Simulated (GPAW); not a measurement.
# ZnSe (Stilleite) (F-43m) in GPAW: notebook

One crystal, ZnSe (Stilleite), is run at these levels: LDA, revPBE, WC; tasks: band structure, equation of state.

All numbers are computed with GPAW 26.7.0; they aren't measurements. Logs are shortened: lines on timing, memory, paths and dates and some standing lists are left out, and cuts for length are marked. The log counts tension as positive stress, the text compression.

**What was measured.**

“Alloy Disordering Effects on the Thermal Conductivity and Energy Gap Temperature Dependence of Cd1−xZnxSe Ternary Crystals Grown by the Bridgman Method”, 2023, pmc:10253836 reports, for a bulk crystal of ZnSe at 300 K: band gap 2.695 ± 0.003 eV (an exciton energy, a little under the gap).

How close the calculation comes is told below.

### Step 1. The crystal as given

The structure is cubic, space group F-43m (No. 216). The conventional cell has a = 5.668 Å, b = 5.668 Å, c = 5.668 Å, α = 90.00°, β = 90.00°, γ = 90.00°. Se (site symmetry -43m) has 4 Zn at 2.45 Å as nearest neighbours. Zn (site symmetry -43m) is surrounded by 4 Se at 2.45 Å.

### Step 2. Band structure, LDA

Contents of run.py:

```python
from ase.dft.bandgap import bandgap
from ase.io import read, write
from ase.units import GPa
from gpaw import GPAW, PW, setup_paths

setup_paths.insert(0, '.')

atoms = read('ZnSe.cif')

calc = GPAW(mode=PW(600),
            xc='LDA',
            kpts={'size': (7, 7, 7), 'gamma': True},
            occupations={'name': 'fermi-dirac', 'width': 0.05},
            setups={'Se': 'jth', 'Zn': 'jth'},
            nbands=-9,
            convergence={'density': 1e-05, 'energy': 1e-05},
            maxiter=150,
            txt='gpaw.txt')
atoms.calc = calc
energy = atoms.get_potential_energy()
forces = atoms.get_forces()
stress = atoms.get_stress()
calc.write('gs.gpw')
write('result.traj', atoms)
print(f'Energy: {energy:.6f} eV')
print('Forces (eV/A):')
print(forces.round(4))
print('Stress (GPa):', (stress / GPa).round(3))
print('Fermi level:', round(calc.get_fermi_level(), 4), 'eV')
print(f'Gap: {bandgap(calc)[0]:.4f} eV, direct: {bandgap(calc, direct=True)[0]:.4f} eV')

path = atoms.cell.bandpath('GXWKGLUWLK,UX', npoints=60, eps=1e-4)
bs_calc = calc.fixed_density(kpts=path, symmetry='off', nbands=-19,
                             convergence={'bands': 'CBM+6.0', 'eigenstates': 1e-6}, txt='bands.txt')
bs = bs_calc.band_structure()
bs.write('bs.json')
print(f'Gap on the path: {bandgap(bs_calc)[0]:.4f} eV')
```

Contents of ZnSe.cif:

```cif
data_ZnSe
_cell_length_a 4.00759839
_cell_length_b 4.00759839
_cell_length_c 4.00759839
_cell_angle_alpha 60.00000000
_cell_angle_beta 60.00000000
_cell_angle_gamma 60.00000000
_space_group_name_H-M_alt 'P1'
_space_group_name_Hall 'P 1'
_space_group_IT_number 1
loop_
_space_group_symop_operation_xyz
'x,y,z'
loop_
_atom_site_label
_atom_site_type_symbol
_atom_site_symmetry_multiplicity
_atom_site_Wyckoff_symbol
_atom_site_fract_x
_atom_site_fract_y
_atom_site_fract_z
_atom_site_occupancy
Se1 Se 1 a 0.7500000000 0.7500000000 0.7500000000 1
Zn1 Zn 1 a 0.0000000000 0.0000000000 0.0000000000 1
```

Potentials or basis: JTH PAW 2.0, LDA, pw.

Started as:

```sh
$ OMP_NUM_THREADS=1 python run.py
```

gpaw.txt:

```text
__  _  _
 | _ |_)|_||  |
 |__||  | ||/\| - 26.7.0

Input parameters:
  mode=PW(ecut=600.0),
  convergence={'density': 1e-05, 'energy': 1e-05},
  kpts=MonkhorstPack(size=(7, 7, 7), gamma=True),
  maxiter=150,
  nbands=-9,
  occupations=Occupations(name='fermi-dirac', width=0.05),
  setups={'Se': 'jth', 'Zn': 'jth'},
  xc=XC(name='LDA')

Diagonalizing LCAO Hamiltonian
Converting LCAO to pw mode

                         Se

       Zn

Atoms  # Å, Bohr magnetons
|   | symbol |        x |        y |        z |    initial magnetic moments |
|---|--------|----------|----------|----------|-----------------------------|
| 0 |     Se | 6.011398 | 3.470682 | 2.454143 | ( 0.0000,  0.0000,  0.0000) |
| 1 |     Zn | 0.000000 | 0.000000 | 0.000000 | ( 0.0000,  0.0000,  0.0000) |

Unit cell  # Å
| periodic |        x |        y |        z |  lengths |    angles |
|----------|----------|----------|----------|----------|-----------|
|      yes | 4.007598 | 0.000000 | 0.000000 | 4.007598 | 60.000000 |
|      yes | 2.003799 | 3.470682 | 0.000000 | 4.007598 | 60.000000 |
|      yes | 2.003799 | 1.156894 | 3.272190 | 4.007598 | 60.000000 |

Number of symmetries: 24
Symmetry operations  # r_c * U_cc + t_c -> r_c
|    | kind |            matrix            |
|----|------|------------------------------|
|  0 |  E   |  1, 0, 0,  0, 1, 0,  0, 0, 1 |
|  1 |  σ   |  1, 0, 0,  0, 0, 1,  0, 1, 0 |
|  2 |  σ   |  1, 0,-1,  0, 1,-1,  0, 0,-1 |
|  3 |  C3  |  1, 0,-1,  0, 0,-1,  0, 1,-1 |
|  4 |  C3  |  1,-1, 0,  0,-1, 1,  0,-1, 0 |
|  5 |  σ   |  1,-1, 0,  0,-1, 0,  0,-1, 1 |
|  6 |  σ   |  0, 1, 0,  1, 0, 0,  0, 0, 1 |
|  7 |  C3  |  0, 1, 0,  0, 0, 1,  1, 0, 0 |
|  8 |  C2  |  0, 1,-1,  1, 0,-1,  0, 0,-1 |
|  9 |  S4  |  0, 1,-1,  0, 0,-1,  1, 0,-1 |
| 10 |  C3  |  0, 0, 1,  1, 0, 0,  0, 1, 0 |
| 11 |  σ   |  0, 0, 1,  0, 1, 0,  1, 0, 0 |
| 12 |  S4  |  0, 0,-1,  1, 0,-1,  0, 1,-1 |
| 13 |  C3  |  0, 0,-1,  0, 1,-1,  1, 0,-1 |
| 14 |  S4  |  0,-1, 1,  1,-1, 0,  0,-1, 0 |
| 15 |  C2  |  0,-1, 1,  0,-1, 0,  1,-1, 0 |
| 16 |  C3  |  0,-1, 0,  1,-1, 0,  0,-1, 1 |
| 17 |  S4  |  0,-1, 0,  0,-1, 1,  1,-1, 0 |
| 18 |  S4  | -1, 1, 0, -1, 0, 1, -1, 0, 0 |
| 19 |  C3  | -1, 1, 0, -1, 0, 0, -1, 0, 1 |
| 20 |  C3  | -1, 0, 1, -1, 1, 0, -1, 0, 0 |
| 21 |  S4  | -1, 0, 1, -1, 0, 0, -1, 1, 0 |
| 22 |  σ   | -1, 0, 0, -1, 1, 0, -1, 0, 1 |
| 23 |  C2  | -1, 0, 0, -1, 0, 1, -1, 1, 0 |

BZ-sampling:
  Number of BZ points: 343
  Number of IBZ points: 20

  Monkhorst-Pack size: [7, 7, 7]
  Monkhorst-Pack shift: [0, 0, 0]

K-points  # in reciprocal-cell coordinates
|     |                                coordinates |     weight |
|-----|--------------------------------------------|------------|
|   0 | (  0.00000000,   0.00000000,   0.00000000) | 0.00291545 |
|   1 | (  0.14285714,   0.14285714,   0.00000000) | 0.01749271 |
|   2 | (  0.14285714,   0.14285714,   0.14285714) | 0.02332362 |
|   3 | (  0.28571429,   0.14285714,   0.14285714) | 0.03498542 |
|   4 | (  0.28571429,   0.28571429,   0.00000000) | 0.01749271 |
|   5 | (  0.28571429,   0.28571429,   0.14285714) | 0.06997085 |
|   6 | (  0.28571429,   0.28571429,   0.28571429) | 0.02332362 |
|   7 | (  0.42857143,  -0.28571429,  -0.28571429) | 0.03498542 |
|   8 | (  0.42857143,   0.28571429,  -0.42857143) | 0.13994169 |
|   9 | (  0.42857143,   0.28571429,  -0.28571429) | 0.06997085 |
| ... |                                            |            |
|  19 | (  0.42857143,   0.42857143,   0.42857143) | 0.02332362 |

Plane wave coefficients: 1532
Cutoff: 600.0 eV

Spin-components: 1 (collinear spins)
Bands:           18
Projectors:      10
Spin-degeneracy: 2
Datatype:        complex128

Parallelization:
  kpt:    1
  domain: 1
  band:   1

Density:
  Valence electrons: 18.0
  Components: 1
  Grid points: [24 24 24]
  Charge: 0.0  # |e|

Potential:
  Grid points: [24 24 24]

species:
  Se:
    name:    Selenium
    Z:       34.0
    valence: 6
    core:    28
    charge:  0.0  # [|e|]
    compensation charges:
      type: bessel
      rc: 1.06  # [Å]
      lmax: 2
    cutoffs:
      filter: 1.17  # [Å]
      core: 2.70  # [Å]
    projectors
    | kind |    occ | energy [eV] | rcut [Å] |
    |------|--------|-------------|----------|
    |   4s |  2.000 |     -17.483 |    1.170 |
    |    s |        |      20.409 |    1.170 |
    |   4p |  4.000 |      -6.655 |    1.008 |
    |    p |        |      40.817 |    1.008 |

    Using partial waves for Se as LCAO basis

  Zn:
    name:    Zinc
    Z:       30.0
    valence: 12
    core:    18
    charge:  0.0  # [|e|]
    compensation charges:
      type: sinc
      rc: 0.96  # [Å]
      lmax: 2
    cutoffs:
      filter: 1.22  # [Å]
      core: 2.29  # [Å]
    projectors
    | kind |    occ | energy [eV] | rcut [Å] |
    |------|--------|-------------|----------|
    |   4s |  2.000 |      -6.220 |    1.114 |
    |    s |        |      54.423 |    1.114 |
    |    p |        |       0.000 |    1.221 |
    |    p |        |      68.028 |    1.221 |
    |   3d | 10.000 |     -10.425 |    1.059 |
    |    d |        |      40.817 |    1.059 |

    Using partial waves for Zn as LCAO basis

Reference energy: -114835.031319  # eV

eigensolver:
  PPCG
  Converge bands: occupied
  niter=2

density mixing:
  MSR1-Mixer
  Pratt-step length: 0.05
  Maximum mixing coefficient: 0.75
  Old densities: 10
  SVD Regularization: 0.005
  Good broyden scale: 1.0
  Trust region scale: 1.0
  Backstep threshold: 4.0
  History deletion threshold: 6.0
  Fourier metric: weight=20.0, sigma=0.015

occupation numbers:
  Fermi-Dirac:
    width: 0.0500  # eV

poisson solver:
  ecut: 4800.0  # eV

xc functional:
  name: None

convergence criteria:
- Maximum integral of absolute [dens]ity change: 1e-05 electrons / valence electron
- Maximum [total energy] change in last 3 cyles: 1e-05 eV / valence electron
- Maximum integral of absolute [eigenst]ate change: 4e-08 eV^2 / valence electron
maximum number of iterations: 150

SCF iterations
|iter     | |      energy | eigst |  dens |
|---------|-|-------------|-------|-------|
|iter:   1| |   -7.507845 | +0.42 |       |
|iter:   2| |   -7.458257 | -1.77 | -1.26 |
|iter:   3| |   -7.244834 | -1.31 | -1.30 |
|iter:   4| |   -7.235992 | -2.36 | -1.89 |
|iter:   5| |   -7.235956 | -3.36 | -2.47 |
|iter:   6| |   -7.235852c| -4.24 | -3.05 |
|iter:   7| |   -7.235854c| -5.71 | -3.43 |
|iter:   8| |   -7.235854c| -6.80 | -4.21 |
|iter:   9| |   -7.235854c| -7.61c| -4.95 |
|iter:  10| |   -7.235854c| -8.02c| -5.87c|

Converged in 10 steps
Energy contributions relative to reference atoms: (reference = -114835.031319)

Energy contributions:
  Kinetic:           7.396416
  Coulomb:          -6.093524
  Zero:              0.100790
  External:          0.000000
  Xc:               -8.639536
  Entropy:          -0.000000
  Spinorbit:         0.000000
  ----------------------------
  Free energy:      -7.235854
  Extrapolated:     -7.235854

dipole moment: (-14.815633, -8.553810, -6.048457)  # |e|*Ang

Fermi level: 3.107
Eigenvalues  # (at kpt = [0.000, 0.000, 0.000])
| band index |      eig [eV] | occ [0-2] |
|------------|---------------|-----------|
|          0 |       -10.761 |     2.000 |
|          1 |        -4.092 |     2.000 |
|          2 |        -4.092 |     2.000 |
|          3 |        -4.092 |     2.000 |
|          4 |        -3.731 |     2.000 |
|          5 |        -3.731 |     2.000 |
[... 10 lines left out ...]
|         16 |        15.516 |     0.000 |
|         17 |        15.516 |     0.000 |

Gap: 1.035 eV
Transition (v -> c):
  (s=0, k=0, n=8, [0.00, 0.00, 0.00]) -> (s=0, k=0, n=9, [0.00, 0.00, 0.00])
No difference between direct/indirect transitions

Forces  # eV/Ang
|        x |        y |        z |
|----------|----------|----------|
| -0.00000 | -0.00000 | -0.00000 |  # Se   0
| -0.00000 | -0.00000 | -0.00000 |  # Zn   1

Stress tensor  # eV/Ang^3
|         x |         y |         z |
|-----------|-----------|-----------|
|  0.021894 | -0.000000 | -0.000000 |
| -0.000000 |  0.021894 | -0.000000 |
| -0.000000 | -0.000000 |  0.021894 |

# Writing to gs.gpw (mode='')
```

Wall time 15 s (1 thread of AMD EPYC 9R45 (Zen 5), shared host); peak memory 0.23 GiB.

What came out:

| Quantity | Value |
| --- | --- |
| Free energy | -7.2359 eV |
| Pressure | -3.5 GPa |
| Band gap on the k mesh | 1.03 eV, direct |
| Band gap along the path | 1.03 eV, direct |

Levels at the corners of the path, in eV from the valence-band top:
| point | band 5 | band 6 | band 7 | band 8 | band 9 | band 10 | band 11 | band 12 | band 13 |
| --- | --- | --- | --- | --- | --- | --- | --- | --- | --- |
| Γ | -6.29 | -6.29 | 0.00 | 0.00 | 0.00 | 1.03 | 5.71 | 5.71 | 5.71 |
| X | -6.24 | -6.11 | -4.83 | -2.20 | -2.20 | 2.81 | 3.32 | 10.50 | 11.11 |
| W | -6.32 | -5.99 | -4.75 | -2.80 | -2.70 | 5.35 | 5.44 | 6.82 | 7.58 |
| K | -6.27 | -6.02 | -4.78 | -3.13 | -1.81 | 3.43 | 5.47 | 8.89 | 9.19 |
| Γ | -6.29 | -6.29 | 0.00 | 0.00 | 0.00 | 1.03 | 5.71 | 5.71 | 5.71 |
| L | -6.27 | -6.13 | -5.29 | -0.87 | -0.87 | 2.35 | 6.30 | 6.30 | 8.36 |
| U | -6.27 | -6.02 | -4.78 | -3.13 | -1.81 | 3.43 | 5.47 | 8.89 | 9.19 |
| W | -6.32 | -5.99 | -4.75 | -2.80 | -2.70 | 5.35 | 5.44 | 6.82 | 7.58 |
| L | -6.27 | -6.13 | -5.29 | -0.87 | -0.87 | 2.35 | 6.30 | 6.30 | 8.36 |
| K | -6.27 | -6.02 | -4.78 | -3.13 | -1.81 | 3.43 | 5.47 | 8.89 | 9.19 |
| U | -6.27 | -6.02 | -4.78 | -3.13 | -1.81 | 3.43 | 5.47 | 8.89 | 9.19 |
| X | -6.24 | -6.11 | -4.83 | -2.20 | -2.20 | 2.81 | 3.32 | 10.50 | 11.11 |

Caveat: the program truncates these outside data sets.

### Step 3. Equation of state, revPBE

Contents of run.py:

```python
from ase.eos import EquationOfState
from ase.io import Trajectory, read
from ase.units import GPa
from gpaw import GPAW, PW

atoms = read('POSCAR')

traj = Trajectory('eos.traj', 'w')
volumes, energies = [], []
for x in [0.94, 0.96, 0.98, 1.0, 1.02, 1.04, 1.06]:
    a = atoms.copy()
    a.set_cell(atoms.cell * x**(1 / 3), scale_atoms=True)
    calc = GPAW(mode=PW(600),
                xc='revPBE',
                kpts={'size': (7, 7, 7), 'gamma': True},
                occupations={'name': 'fermi-dirac', 'width': 0.05},
                nbands=18,
                convergence={'density': 1e-05, 'energy': 1e-05},
                maxiter=150,
                txt=f'eos-{x:.2f}.txt')
    a.calc = calc
    energies.append(a.get_potential_energy(force_consistent=True))
    volumes.append(a.get_volume())
    p = -a.get_stress()[:3].mean() / GPa
    calc.write(f'eos-{x:.2f}.gpw')
    traj.write(a)
    print(f'{x:.2f} {volumes[-1]:10.4f} A^3 {energies[-1]:14.6f} eV {p:9.3f} GPa', flush=True)

v0, e0, B = EquationOfState(volumes, energies, eos='birchmurnaghan').fit()
print(f'V0 = {v0:.4f} A^3, E0 = {e0:.6f} eV, B0 = {B / GPa:.2f} GPa')
```

Contents of POSCAR:

```
ZnSe
1.0
    0.0000000000      2.8338000000      2.8338000000
    2.8338000000      0.0000000000      2.8338000000
    2.8338000000      2.8338000000      0.0000000000
Se Zn
1 1
Direct
    0.7500000000      0.7500000000      0.7500000000
    0.0000000000      0.0000000000      0.0000000000
```

Potentials or basis: the program's PAW data sets (release 1.2.1) made for this functional, pw.

Started as:

```sh
$ OMP_NUM_THREADS=1 python run.py
```

Run time: 29 s. Hardware: 1 thread of AMD EPYC 9R45 (Zen 5), shared host; peak memory 0.23 GiB.

It converged, with:

* Equilibrium volume: 24.26 Å³/atom (rough: see the caveat)
* Bulk modulus: 52 GPa (rough)

Energy against volume, from the lowest point:
| volume (Å³/atom) | energy (meV/atom) |
| --- | --- |
| 21.391 | 69.71 |
| 21.846 | 47.44 |
| 22.301 | 30.02 |
| 22.757 | 16.99 |
| 23.212 | 7.89 |
| 23.667 | 2.34 |
| 24.122 | 0.00 |

Caveat: the minimum lies near or beyond the end of the volumes run.

### Step 4. Equation of state, WC

Edit run.py of step 3 so:

```diff
@@ -3,5 +3,7 @@
 from ase.units import GPa
-from gpaw import GPAW, PW
+from gpaw import GPAW, PW, setup_paths
 
-atoms = read('POSCAR')
+setup_paths.insert(0, '.')
+
+atoms = read('ZnSe.xyz')
 
@@ -13,3 +15,3 @@
     calc = GPAW(mode=PW(600),
-                xc='revPBE',
+                xc='WC',
                 kpts={'size': (7, 7, 7), 'gamma': True},
```

Contents of ZnSe.xyz:

```xyz
2
Lattice="0.0000000000 2.8338000000 2.8338000000 2.8338000000 0.0000000000 2.8338000000 2.8338000000 2.8338000000 0.0000000000" Properties=species:S:1:pos:R:3 pbc="T T T"
Se     4.2507000000      4.2507000000      4.2507000000
Zn     0.0000000000      0.0000000000      0.0000000000
```

Potentials or basis: PAW data sets generated in the run's folder for this functional, pw.

Started as:

```sh
$ gpaw-setup -f WC Se Zn
$ OMP_NUM_THREADS=1 python run.py
```

Run time: 30 s. Hardware: 1 thread of AMD EPYC 9R45 (Zen 5), shared host; peak memory 0.23 GiB.

It converged, with:

- Equilibrium volume: 22.33 Å³/atom
- Bulk modulus: 66 GPa
- Pressure derivative of the bulk modulus: 4.6

Energy against volume, from the lowest point:
```
volume (Å³/atom)  energy (meV/atom)
          21.391               8.86
          21.846               2.28
          22.301               0.00
          22.757               1.58
          23.212               6.58
          23.667              14.65
          24.122              25.46
```

### Step 5. Comparison with measurements

Step 2. Measured gap of ZnSe: 2.695 eV (an exciton energy, a little under the gap; 300 K; “Alloy Disordering Effects on the Thermal Conductivity and Energy Gap Temperature Dependence of Cd1−xZnxSe Ternary Crystals Grown by the Bridgman Method”, 2023, pmc:10253836). This calculation gives 1.03 eV (-1.66 eV). So large a miss can be the level of theory's own, or it may mean another phase, state or a wrong row. Spin-orbit coupling on Se is left out. The value is that of LDA, without temperature or zero-point motion. Semilocal functionals fall short of measured gaps as a rule.
